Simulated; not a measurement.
**Bands of TiAu**

```yaml
crystal:
  lattice:
    - [3.25400, 0.00000, 0.00000]
    - [0.00000, 3.25400, 0.00000]
    - [0.00000, 0.00000, 3.25400]
  atoms:
    - { symbol: Ti, position: [0.50000, 0.50000, 0.50000] }
    - { symbol: Au, position: [0.00000, 0.00000, 0.00000] }
```

Atoms are numbered in the order listed.

The conventional cell has a = 3.254 Å, b = 3.254 Å, c = 3.254 Å, α = 90.00°, β = 90.00°, γ = 90.00°. Ti (atom 1) is surrounded by 8 Au at 2.82 Å. Au (atom 2) has 8 Ti at 2.82 Å as nearest neighbours.

The cell is COD entry 1510312, as deposited and not checked against the literature; nothing was relaxed.

Spin polarisation is left out, and whether a magnetic state lies lower isn't shown here.

No spin–orbit coupling, which matters for the heavy atoms here.

Level of theory: DFT, PBE, all-electron LAPW, scalar-relativistic.

The runs use a Γ-centred 10×10×10 k mesh, Fermi–Dirac smearing of 0.08 eV, basis error target 1 meV/atom, no spin polarisation.

Points in fractions of the reciprocal vectors of this cell: Γ (0, 0, 0), X (0, 0.5, 0), M (0.5, 0.5, 0), R (0.5, 0.5, 0.5). The path joins them by straight lines in the order Γ–X–M–Γ–R–X–R–M; legs that retrace an earlier one aren't tabulated. Energies are in eV from the Fermi level.

(1) List the levels at R between -20 and 2 eV.

(2) List the levels at M between -20 and 2 eV.

(3) List the levels at X between -20 and 2 eV.

(4) What is the band gap?

Results:

(1) -5.68 (×3), -3.28 (×2), -1.88 (×3).

(2) -6.39, -6.28, -5.15 (×2), -3.33, -2.05, -0.31 (×2), 0.71, 1.93 (×2).

(3) -6.45, -5.60, -4.73 (×2), -4.06, -3.86, -2.39, -0.77, 0.26 (×2), 1.43.

(4) none: with an odd electron count and no spin polarisation the bands can't all be full, a metal in this set-up (spin order or a larger cell could open a gap).

Timing: the run behind this (2 atoms in its input) needed 30 s on one thread of AMD EPYC 7R13 (Zen 3), with a peak memory of 0.44 GiB. Launch command: `dft run input.yaml --threads 1 --pin off --max-ram 2048MiB --backend cpu --events-out ev --progress --plain --runs-dir out`. The host was shared, and the program was a development build.
